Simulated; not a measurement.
**Which way does InAs + GaP ⇌ InP + GaAs run?**

Plane-wave DFT with scalar-relativistic PAW potentials, cutoff 420 eV, Γ-centred meshes chosen by cell and gap, Gaussian smearing with energies taken to zero width. Every cell was relaxed (cell and atoms) in a run of its own, within the symmetry of its start. Functional: PBE+D3(BJ).

Total energies hold large constants for each element; a whole number of eV per atom of each element is taken off below, which cancels in a balanced reaction.

| compound | lowest structure computed | structures tried | V (Å³/atom) | gap on mesh (eV) | E (eV per formula unit, common shift removed) |
| --- | --- | --- | --- | --- | --- |
| InAs | F-43m | 3 | 28.53 | 0.00 | -1.0808 |
| GaP | F-43m | 3 | 20.19 | 1.59 | -1.1835 |
| InP | F-43m | 3 | 25.59 | 0.62 | -0.6114 |
| GaAs | F-43m | 2 | 22.85 | 0.43 | -1.4899 |

**Question.** Work out the reaction energy at 0 K.

**Answer.** ΔE = E(InP) + E(GaAs) − E(InAs) − E(GaP) = 0.163 eV, or 16 kJ per mole of reaction (41 meV/atom). The left side is lower: In takes As and Ga takes P. All four are computed as solids; where they are solids at ordinary conditions entropy changes little. A lower structure that wasn't tried would shift the value, and mixed crystals may lie lower than either side.

Timing: 4 timed runs behind this (PBE+D3(BJ) cell relaxation; inputs of 2 atoms) needed 3.2 to 49 s of wall time each, on 1 to 4 threads of various AMD EPYC, Arm Neoverse and Intel Xeon processors. The hosts were shared, so the times are rough. The program was a development build.
